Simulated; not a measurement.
**Al on a N site in AlGaN₂**

Computed with DFT PBE, scalar-relativistic, plane waves, PAW. (420 eV cutoff, 2×2×2 k-mesh, shifted by half a step, Gaussian smearing of 0.01 eV, collinear spin in charge -1 alone)

Host crystal, relaxed:

```
CELL_PARAMETERS angstrom
3.16827 0.00000 0.00000
0.00000 3.16827 0.00000
0.00000 0.00000 4.46314
ATOMIC_POSITIONS crystal
Al 0.50000 0.50000 0.50000
Ga 0.00000 0.00000 0.00000
N 0.50000 0.00000 0.73827
N 0.00000 0.50000 0.26173
```

Supercell of 32 atoms, rows in host cell vectors: -2 0 -1; 2 0 -1; 0 -2 1. Atoms relax at the host's cell, keeping the symmetry that the supercell leaves at the site. The cell is small, so energies carry finite-size errors of tenths of an eV. The host's Kohn–Sham gap is 2.65 eV. Atoms are taken from and returned to the elements' standard states. Charged cells are corrected for image charges with the computed static dielectric tensor (mean 9.6) and aligned with the host's potential at far atoms (alignment terms reach 0.77 eV; the program doubts the alignment in some charges, where it is up to 0.77 eV). No band-filling term is added, and the Fermi level counts from the host's valence band top.

Defect: Al on a N site at (0.500, 0.000, 0.738) of the host cell.

(1) What is the formation energy of the neutral defect?

(2) Does the neutral defect carry a moment, and how do its surroundings relax?

(3) Charges 0, -1, -2 were computed. Which is stable where in the gap?

## Answers

(1) 9.45 eV.

(2) The neutral run had no spin polarisation, so a moment wasn't tested. The nearest neighbours before are 2 Al at 1.91 Å, 2 Ga at 1.97 Å; after relaxation the atoms near the site are 2 Ga at 2.23 Å, 2 Al at 2.37 Å; the largest move is 0.40 Å.

(3) Among the charges computed the stable one is 0 at the valence band top, changing to -1 at 2.27 eV. In charge -2 the extra carrier would gain by moving to a band edge of the host, so it isn't bound in the gap. Levels between neighbouring charges: (0/-1) 2.27 eV, (-1/-2) 3.06 eV.

Time and hardware: 7 of the runs behind this took 1.9 s to 2 min of wall time each (median 28 s), on 1 to 4 threads of Arm Neoverse N1 or Arm Neoverse V1 (where recorded). For example: PBE single point, 12 s on 4 threads; PBE relaxation (3 runs), 34 s to 2 min each on 4 threads. Launch command of the longest: `dft run input.yaml --threads 4 --pin off --max-ram 6144MiB --backend cpu --events-out ev --progress --plain --runs-dir out`. Each time covers all that its run computed. Some machines were shared with other jobs. The program was a development build.
